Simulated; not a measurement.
# ZnS (F-43m): B in place of Zn

What happens around B in place of Zn in ZnS (F-43m)? The defect sits in a supercell of 32 host atoms, whose cell is held, in several charge states.

Method: DFT PBE, scalar-relativistic, plane waves, PAW.

4 further runs of the same task are left out: 4 set aside as unsound or not needed.

## (1) The system as given

The cell holds 32 atoms (BS16Zn15): a = 9.426 Å, b = 9.426 Å, c = 9.426 Å, α = 109.47°, β = 109.47°, γ = 109.47°.

The coordinates of this cell stand in the input of its own run.

The host was relaxed before at PBE: a = 5.442 Å, b = 5.442 Å, c = 5.442 Å, α = 90.00°, β = 90.00°, γ = 90.00° (conventional cell), 20.150 Å³/atom.

Places, in fractions of the supercell: B in place of Zn at (0.250, 0.500, 0.250). The start keeps the symmetry of the ideal site.

Earlier runs gave the host's free energy in this supercell, -67563.763 eV, its gap, 2.02 eV, and ε0 = 9.37.

## (2) Charge 0, atoms relaxed

Input file input.yaml:

```yaml
crystal:
  lattice:
    - [5.4423574058, 5.4423574058, -5.4423574058]
    - [-5.4423574058, -5.4423574058, -5.4423574058]
    - [-5.4423574058, 5.4423574058, 5.4423574058]
  atoms:
    - { symbol: B, position: [0.25, 0.5, 0.25], spin: 0.2 }
    - { symbol: Zn, position: [0.5, 0.25, 0.25] }
    - { symbol: Zn, position: [0.75, 0.0, 0.25] }
    - { symbol: Zn, position: [0.75, 0.5, 0.75] }
    - { symbol: Zn, position: [0.0, 0.5, 0.5] }
    - { symbol: Zn, position: [0.25, 0.25, 0.5] }
    - { symbol: Zn, position: [0.5, 0.0, 0.5] }
    - { symbol: Zn, position: [0.75, 0.75, 0.5] }
    - { symbol: Zn, position: [1.0, 0.75, 0.25] }
    - { symbol: Zn, position: [0.5, 0.5, 0.0] }
    - { symbol: Zn, position: [0.75, 0.25, 0.0] }
    - { symbol: Zn, position: [0.0, 0.25, 0.75] }
    - { symbol: Zn, position: [0.25, 1.0, 0.75] }
    - { symbol: Zn, position: [0.5, 0.75, 0.75] }
    - { symbol: Zn, position: [0.0, 0.0, 0.0] }
    - { symbol: Zn, position: [0.25, 0.75, 0.0] }
    - { symbol: S, position: [0.25, 0.5, 0.0], spin: 0.2 }
    - { symbol: S, position: [0.5, 0.25, 0.0] }
    - { symbol: S, position: [0.75, 0.0, 0.0] }
    - { symbol: S, position: [0.75, 0.5, 0.5] }
    - { symbol: S, position: [0.0, 0.5, 0.25], spin: 0.2 }
    - { symbol: S, position: [0.25, 0.25, 0.25], spin: 0.2 }
    - { symbol: S, position: [0.5, 0.0, 0.25] }
    - { symbol: S, position: [0.75, 0.75, 0.25] }
    - { symbol: S, position: [0.0, 0.75, 0.0] }
    - { symbol: S, position: [0.5, 0.5, 0.75] }
    - { symbol: S, position: [0.75, 0.25, 0.75] }
    - { symbol: S, position: [0.0, 0.25, 0.5] }
    - { symbol: S, position: [0.25, 0.0, 0.5] }
    - { symbol: S, position: [0.5, 0.75, 0.5], spin: 0.2 }
    - { symbol: S, position: [0.0, 0.0, 0.75] }
    - { symbol: S, position: [0.25, 0.75, 0.75] }
  host:
    lattice:
      - [0.0, 2.7211787029, 2.7211787029]
      - [2.7211787029, 0.0, 2.7211787029]
      - [2.7211787029, 2.7211787029, 0.0]
    atoms:
      - { symbol: Zn, position: [0.0, 0.0, 0.0] }
      - { symbol: S, position: [0.25, 0.25, 0.25] }
basis:
  ecutwfc: 420
  xc_grid: 2
kpoints:
  mp_grid: { grid: [2, 2, 2], shift: [0.5, 0.5, 0.5] }
hamiltonian:
  xc: pbe
scf:
  occupations: { method: gaussian, width: 0.02 }
  lower_state_search: "off"
output:
  forces: true
  stress: false
  eigenvalues: true
  populations: true
  charged_corrections:
    defect_position: [0.25, 0.5, 0.25]
    epsilon: [[9.3731, 0.0, 0.0], [0.0, 9.3731, 0.0], [0.0, 0.0, 9.3731]]
  write_density: true
  write_potential: true
  elf: true
  volumetric_format: npy
magnetization:
  spin_polarized: true
relax:
  adjacent_minimum: "off"
  f_tol: 0.03
  max_steps: 40
```

Run with:

```console
$ dft run input.yaml --threads 8 --pin off --max-ram 16384MiB --backend cpu --events-out ev --progress --plain --runs-dir out
```

Log, shortened:

```text
Warning: RAYON_NUM_THREADS=8 ignored (pool sized by the plan → 8); use --threads N
[...]
Pseudopotentials: kind: paw
Pseudopotential: B, paw, valence charge 3, recommended cutoff 420 eV (normal), B.paw
Pseudopotential: Zn, paw, valence charge 12, recommended cutoff 420 eV (normal), Zn.paw
Pseudopotential: S, paw, valence charge 6, recommended cutoff 420 eV (normal), S.paw
Functional definition: PBE
[...]
Crystal: 32 atoms, lattice volume = 644.794 Å³
Basis set: ecut = 420 eV, 12623 PW (Γ), exchange–correlation on 128×128×128 points (8 copies of the dense FFT grid, shifted against one another)
Bands: 172, of which v1, the nominal top of the filled ones, is band 140 counted from 1 (139 counted from 0)
Symmetry: 24 space group operations
Space group: I-43m (ITA 217), of the structure as read, at distance tolerance 8.6e-5 Å
Magnetic group: BNS 217.78 (UNI 1580), of the structure as read, at distance tolerance 8.6e-5 Å
k-points: 2 of 8 (time reversal used)
[...]
Starting moments: Σ|m| = 1 μB on 5 of 32 sites
[...]
SCF iter   1: F=—  HF=-64397.804412 eV  |F-HF|=—  |Δ(HF+E_count)|=         —  Δρ=2.04e-2 (↑2.00e-2 ↓2.04e-2)  dr2=7.38e0  dr2_m=1.92e-2  M=0.881 μB ∫|m|=0.903 μB  β_m=0.30  ethr=2.64e-3  ⟨swp⟩=2.5  Hψ=3487  notcnv=0
[...]
spin=Collinear: Resta preconditioning applied to the charge; magnetization (m = ρ↑ − ρ↓) channel mixes plain (no charge-response kernel on spin).
[...]
spin-set hold released at iteration 7 (site moments contracting): the magnetisation degrees of freedom join the quasi-Newton model from the next iteration; the mixer history was flushed
[...]
relax step   1: F+E_penalty+E_count = -64396.09286046 eV  Δ(F+E_penalty+E_count) = +0.000e0 eV  max|allowed force component| = 5.738e-1 eV/Å  Δτ_max = 0.0000 Å  (12 SCF iters, dr2 threshold 2.25e-5 eV, accepted)
[...]
relax step   2: F+E_penalty+E_count = -64396.49295112 eV  Δ(F+E_penalty+E_count) = -4.001e-1 eV  max|allowed force component| = 3.767e-1 eV/Å  Δτ_max = 0.1241 Å  (6 SCF iters, dr2 threshold 2.06e-5 eV, accepted)
[...]
spin=Collinear: Resta preconditioning applied to the charge; magnetization (m = ρ↑ − ρ↓) channel mixes plain (no charge-response kernel on spin).
SCF iter   2: F=—  HF=-64396.836245 eV  |F-HF|=—  |Δ(HF+E_count)|=   6.82e-3  Δρ=2.74e-3 (↑2.74e-3 ↓2.73e-3)  dr2=1.23e-1  dr2_m=1.14e-2  M=0.965 μB ∫|m|=1.003 μB  β_m=0.65  ethr=7.85e-5  ⟨swp⟩=2.0  Hψ=818  notcnv=0  defer=98
```

## (3) The log goes on: B_Zn, charge +0, atoms relaxed at the host's cell

The log, continued, shortened:

```text
SCF iter   3: F=—  HF=-64396.841321 eV  |F-HF|=—  |Δ(HF+E_count)|=   5.08e-3  Δρ=8.76e-4 (↑7.70e-4 ↓8.76e-4)  dr2=5.92e-3  dr2_m=2.47e-3  M=0.546 μB ∫|m|=0.590 μB  β_m=0.62  ethr=4.42e-5  ⟨swp⟩=3.2  Hψ=1197  notcnv=0  defer=102
[...]
relax step   3: F+E_penalty+E_count = -64396.84707811 eV  Δ(F+E_penalty+E_count) = -3.541e-1 eV  max|allowed force component| = 1.092e-1 eV/Å  Δτ_max = 0.1917 Å  (10 SCF iters, dr2 threshold 8.87e-6 eV, accepted)
[...]
relax step   5: F+E_penalty+E_count = -64396.87296061 eV  Δ(F+E_penalty+E_count) = -1.180e-2 eV  max|allowed force component| = 3.746e-2 eV/Å  Δτ_max = 0.0310 Å  (7 SCF iters, dr2 threshold 1.87e-6 eV, accepted)
[...]
relax step   6: F+E_penalty+E_count = -64396.87485084 eV  Δ(F+E_penalty+E_count) = -1.890e-3 eV  max|allowed force component| = 9.682e-3 eV/Å  Δτ_max = 0.0075 Å  (8 SCF iters, accepted)
SCF converged after 8 iterations
Magnetization: 0.9332 μB (139.9666 up, 139.0334 down)
Absolute magnetization: 0.9498 μB (∫|ρ↑−ρ↓|, with the PAW one-centre terms)
Spin contamination: 0.0003 ħ² per cell (⟨S²⟩ above its minimum at these occupations)
[...]
Free energy (F): -64396.874851 eV
[...]
E sigma→0 (E₀):  -64396.873949 eV
Entropy (-TS):   -0.001804 eV (-0.056 meV/atom)
Fermi energy:    8.298325 eV
[...]
--- Forces (eV/Å), atoms counted from 1 ---
  atom   1  B      0.00000000    -0.00000000    -0.00000000
  atom   2  Zn     0.00013508     0.00013508     0.00460631
  atom   3  Zn     0.00000000     0.00000000     0.00000000
  atom   4  Zn     0.00000000    -0.00000000    -0.00000000
  atom   5  Zn    -0.00013508    -0.00460631     0.00013508
  atom   6  Zn     0.00460631     0.00013508     0.00013508
  atom   7  Zn    -0.00013508     0.00460631    -0.00013508
  atom   8  Zn    -0.00460631     0.00013508    -0.00013508
[...]
--- Band table (eV) ---
[...]
```

## (4) The log goes on: B_Zn, charge +0, atoms relaxed at the host's cell

The log, continued, shortened:

```text
[...]
--- Relaxed structure (6 steps of the walk, 6 accepted, 0 SCFs on fresh bases) ---
  F+E_penalty+E_count = -64396.87485084 eV   max|allowed force component| = 9.682e-3 eV/Å
  atoms:
    - { symbol: B, position: [0.25000000000000006, 0.5, 0.25] }
    - { symbol: Zn, position: [0.4988636746680418, 0.25671675238303365, 0.25000000000000006] }
    - { symbol: Zn, position: [0.75, 0.0, 0.24999999999999994] }
    - { symbol: Zn, position: [0.7500000000000001, 0.5, 0.7500000000000001] }
    - { symbol: Zn, position: [0.006716752383033553, 0.49999999999999994, 0.49886367466804166] }
    - { symbol: Zn, position: [0.25000000000000006, 0.2567167523830336, 0.49886367466804177] }
    - { symbol: Zn, position: [0.49328324761696635, -0.007853077714991843, 0.49328324761696635] }
    - { symbol: Zn, position: [0.7421469222850081, 0.7432832476169664, 0.49328324761696646] }
[...]
     4     Zn     10.7647     0.0281
     5     Zn     10.7647     0.0281
     6     Zn     10.7647     0.0281
     7     Zn     10.7647     0.0281
     8     Zn     10.7647     0.0281
     9     Zn     10.7647     0.0281
    10     Zn     10.7647     0.0281
    11     Zn     10.7647     0.0281
    12     Zn     10.7535     0.0243
    13     Zn     10.7647     0.0281
    14     Zn     10.7647     0.0281
    15     Zn     10.7647     0.0281
    16      S      6.5988     0.0267
    17      S      7.0762     0.0193
    18      S      7.0762     0.0193
    19      S      7.0762     0.0193
    20      S      6.5988     0.0267
    21      S      6.5988     0.0267
    22      S      7.0762     0.0193
    23      S      7.0762     0.0193
    24      S      7.0762     0.0193
    25      S      7.0762     0.0193
    26      S      7.0762     0.0193
    27      S      7.0762     0.0193
    28      S      7.0762     0.0193
    29      S      6.5988     0.0267
    30      S      7.0762     0.0193
    31      S      7.0762     0.0193
  spilling = 0.010964 (of n_electrons = 279.000000)
```

Wall time 93 s (8 threads of Arm Neoverse V2, shared host); peak memory 2.3 GiB.

The steps of the relaxation:

| step | energy from step 1 (eV/cell) | largest force component (eV/Å) |
| --- | --- | --- |
| 1 | 0.0000 | 0.5738 |
| 2 | -0.4001 | 0.3767 |
| 3 | -0.7542 | 0.1092 |
| 4 | -0.7683 | 0.1492 |
| 5 | -0.7801 | 0.0375 |
| 6 | -0.7820 | 0.0097 |

Step 1 is the start.

The largest move, 0.34 Å, is shared by several atoms, S21 among them.

Result: free energy -64396.875 eV, gap on the mesh 0.04 eV, cell moment 0.93 μB.

Density in a lattice plane of the grid's cell (edges 9.43 and 9.43 Å, at 0.500 of the third edge), which holds B and Zn and S.

Ten even steps from ' ' (-0.02 e/Å³) to '@' (45.97 e/Å³):
```
                                                
                                                
                                                
                                    ..          
                                  ::@@::        
                                    ..          
                                                
                                                
....                                            
@@--                                          ..
..                                              
                                                
                                                
                                                
                                                
                                                
                                                
                                                
                        ::..                    
                      ::@@..                    
```
Columns run along the first of these edges and rows up along the second, over one cell in 24 and 20 even steps from the bottom left corner. Atoms in the plane (fractional): B at (0.25, 0.25), Zn at (0.75, 0.75), Zn at (0.01, 0.50), Zn at (0.50, 0.01), S at (0.25, 0.04), S at (0.75, 0.50), S at (0.04, 0.25), S at (0.50, 0.75).

ELF in the same plane.

Values, 12 rows by 12 columns:
```
0.02 0.26 0.72 0.58 0.23 0.17 0.18 0.32 0.11 0.08 0.10 0.05
0.02 0.05 0.08 0.03 0.07 0.67 0.89 0.84 0.29 0.18 0.18 0.10
0.01 0.02 0.02 0.01 0.25 0.79 0.02 0.89 0.16 0.00 0.18 0.08
0.07 0.10 0.06 0.02 0.33 0.83 0.79 0.55 0.18 0.16 0.29 0.11
0.19 0.18 0.11 0.02 0.11 0.29 0.18 0.05 0.55 0.89 0.84 0.32
0.00 0.15 0.10 0.01 0.02 0.02 0.01 0.18 0.79 0.02 0.89 0.18
0.14 0.28 0.18 0.04 0.09 0.05 0.02 0.29 0.83 0.79 0.67 0.17
0.87 0.87 0.62 0.41 0.47 0.09 0.02 0.11 0.33 0.25 0.07 0.23
0.18 0.51 0.89 0.02 0.41 0.04 0.01 0.02 0.02 0.01 0.03 0.58
0.85 0.71 0.47 0.89 0.62 0.18 0.10 0.11 0.06 0.02 0.08 0.72
0.33 0.05 0.71 0.51 0.87 0.28 0.15 0.18 0.10 0.02 0.05 0.26
0.01 0.33 0.85 0.18 0.87 0.14 0.00 0.19 0.07 0.01 0.02 0.02
```
Columns run along the first of these edges and rows up along the second, over one cell in 12 and 12 even steps from the bottom left corner. Atoms in the plane (fractional): B at (0.25, 0.25), Zn at (0.75, 0.75), Zn at (0.01, 0.50), Zn at (0.50, 0.01), S at (0.25, 0.04), S at (0.75, 0.50), S at (0.04, 0.25), S at (0.50, 0.75).

Both are smooth fields of the valence electrons: close to the nuclei they are not physical.

Spin density (up less down) in a lattice plane of the grid's cell (edges 9.43 and 9.43 Å, at 0.500 of the third edge), which holds B and Zn and S.

Ten even steps from '0' (-0.01 e/Å³) to '9' (0.02 e/Å³):
```
222233333343333223333332
222233333443322223333333
333333333332333223333333
333333333234453223223333
333332222244343232023333
333222222244433332233322
332222222233333333322222
332222222222223333233223
223322222222223333444223
023322222222222334343232
233222222222222234442343
322222332222222233322344
234323554322222222223333
355337997322222222233333
333269797322222222233333
563269974222222222333333
442345422222332222333323
222222244323332222333322
222345354223223333333322
222355332232023333333322
```
Columns run along the first of these edges and rows up along the second, over one cell in 24 and 20 even steps from the bottom left corner. Atoms in the plane (fractional): B at (0.25, 0.25), Zn at (0.75, 0.75), Zn at (0.01, 0.50), Zn at (0.50, 0.01), S at (0.25, 0.04), S at (0.75, 0.50), S at (0.04, 0.25), S at (0.50, 0.75).

The highest ELF values outside the cores: 0.91 in the shell around S, 0.8 Å from S; 0.91 on the B–S line, 1.0 Å from B; 0.91 on the S–Zn line, 0.9 Å from S.

## (5) Charge +1, atoms relaxed

Input file input.yaml:

```yaml
crystal:
  lattice:
    - [5.4423574058, 5.4423574058, -5.4423574058]
    - [-5.4423574058, -5.4423574058, -5.4423574058]
    - [-5.4423574058, 5.4423574058, 5.4423574058]
  atoms:
    - { symbol: B, position: [0.25, 0.5, 0.25] }
    - { symbol: Zn, position: [0.4988636747, 0.2567167524, 0.25] }
    - { symbol: Zn, position: [0.75, 0.0, 0.25] }
    - { symbol: Zn, position: [0.75, 0.5, 0.75] }
    - { symbol: Zn, position: [0.0067167524, 0.5, 0.4988636747] }
    - { symbol: Zn, position: [0.25, 0.2567167524, 0.4988636747] }
    - { symbol: Zn, position: [0.4932832476, -0.0078530777, 0.4932832476] }
    - { symbol: Zn, position: [0.7421469223, 0.7432832476, 0.4932832476] }
    - { symbol: Zn, position: [1.0067167524, 0.7488636747, 0.25] }
    - { symbol: Zn, position: [0.4988636747, 0.5, 0.0067167524] }
    - { symbol: Zn, position: [0.7578530777, 0.2511363253, 0.0011363253] }
    - { symbol: Zn, position: [0.0011363253, 0.2511363253, 0.7578530777] }
    - { symbol: Zn, position: [0.25, 1.0, 0.75] }
    - { symbol: Zn, position: [0.4932832476, 0.7432832476, 0.7421469223] }
    - { symbol: Zn, position: [0.0011363253, 0.0078530777, 0.0011363253] }
    - { symbol: Zn, position: [0.25, 0.7488636747, 0.0067167524] }
    - { symbol: S, position: [0.25, 0.5, 0.036287307] }
    - { symbol: S, position: [0.5044064577, 0.2510704445, 0.0010704445] }
    - { symbol: S, position: [0.7466639867, -0.0033360133, -0.0044064577] }
    - { symbol: S, position: [0.7533360133, 0.5, 0.4989295555] }
    - { symbol: S, position: [0.036287307, 0.5, 0.25] }
    - { symbol: S, position: [0.25, 0.286287307, 0.25] }
    - { symbol: S, position: [0.4989295555, 0.0033360133, 0.25] }
    - { symbol: S, position: [0.7533360133, 0.7489295555, 0.25] }
    - { symbol: S, position: [0.0010704445, 0.7544064577, 0.0010704445] }
    - { symbol: S, position: [0.4989295555, 0.5, 0.7533360133] }
    - { symbol: S, position: [0.7466639867, 0.2455935423, 0.7466639867] }
    - { symbol: S, position: [0.0010704445, 0.2510704445, 0.5044064577] }
    - { symbol: S, position: [0.25, 0.0033360133, 0.4989295555] }
    - { symbol: S, position: [0.463712693, 0.713712693, 0.463712693] }
    - { symbol: S, position: [-0.0044064577, -0.0033360133, 0.7466639867] }
    - { symbol: S, position: [0.25, 0.7489295555, 0.7533360133] }
  host:
    lattice:
      - [0.0, 2.7211787029, 2.7211787029]
      - [2.7211787029, 0.0, 2.7211787029]
      - [2.7211787029, 2.7211787029, 0.0]
    atoms:
      - { symbol: Zn, position: [0.0, 0.0, 0.0] }
      - { symbol: S, position: [0.25, 0.25, 0.25] }
total_charge: 1
basis:
  ecutwfc: 420
  xc_grid: 2
kpoints:
  mp_grid: { grid: [2, 2, 2], shift: [0.5, 0.5, 0.5] }
hamiltonian:
  xc: pbe
scf:
  occupations: { method: gaussian, width: 0.02 }
output:
  forces: true
  stress: false
  eigenvalues: true
  charged_corrections:
    defect_position: [0.25, 0.5, 0.25]
    epsilon: [[9.3731, 0.0, 0.0], [0.0, 9.3731, 0.0], [0.0, 0.0, 9.3731]]
  write_density: true
  write_potential: true
  elf: true
  volumetric_format: npy
relax:
  adjacent_minimum: "off"
  f_tol: 0.03
  max_steps: 40
```

Run with:

```console
$ dft run input.yaml --threads 8 --pin off --max-ram 16384MiB --backend cpu --events-out ev --progress --plain --runs-dir out
```

Log, shortened:

```text
Warning: RAYON_NUM_THREADS=8 ignored (pool sized by the plan → 8); use --threads N
[...]
Pseudopotentials: kind: paw
Pseudopotential: B, paw, valence charge 3, recommended cutoff 420 eV (normal), B.paw
Pseudopotential: Zn, paw, valence charge 12, recommended cutoff 420 eV (normal), Zn.paw
Pseudopotential: S, paw, valence charge 6, recommended cutoff 420 eV (normal), S.paw
Functional definition: PBE
[...]
Crystal: 32 atoms, lattice volume = 644.794 Å³
Basis set: ecut = 420 eV, 12623 PW (Γ), exchange–correlation on 128×128×128 points (8 copies of the dense FFT grid, shifted against one another)
Bands: 171, of which v1, the nominal top of the filled ones, is band 139 counted from 1 (138 counted from 0)
Symmetry: 24 space group operations
Space group: I-43m (ITA 217), of the structure as read, at distance tolerance 8.6e-5 Å
k-points: 2 of 8 (time reversal used)
[...]
relax step   2: F+E_penalty+E_count = -64405.17212640 eV  Δ(F+E_penalty+E_count) = -1.470e-2 eV  max|allowed force component| = 4.497e-2 eV/Å  Δτ_max = 0.0177 Å  (7 SCF iters, accepted)
[...]
relax step   3: F+E_penalty+E_count = -64405.17501202 eV  Δ(F+E_penalty+E_count) = -2.886e-3 eV  max|allowed force component| = 1.068e-2 eV/Å  Δτ_max = 0.0068 Å  (7 SCF iters, accepted)
SCF converged after 7 iterations
Free energy (F): -64405.175012 eV
[...]
E sigma→0 (E₀):  -64405.175012 eV
Fermi energy:    6.639334 eV
[...]
--- Forces (eV/Å), atoms counted from 1 ---
  atom   1  B      0.00000000    -0.00000000    -0.00000000
  atom   2  Zn     0.00311318     0.00311318    -0.00933470
  atom   3  Zn     0.00000000    -0.00000000     0.00000000
  atom   4  Zn     0.00000000     0.00000000    -0.00000000
  atom   5  Zn    -0.00311318     0.00933470     0.00311318
  atom   6  Zn    -0.00933470     0.00311318     0.00311318
  atom   7  Zn    -0.00311318    -0.00933470    -0.00311318
  atom   8  Zn     0.00933470     0.00311318    -0.00311318
[...]
```

(Continued in part 2 of 2.)
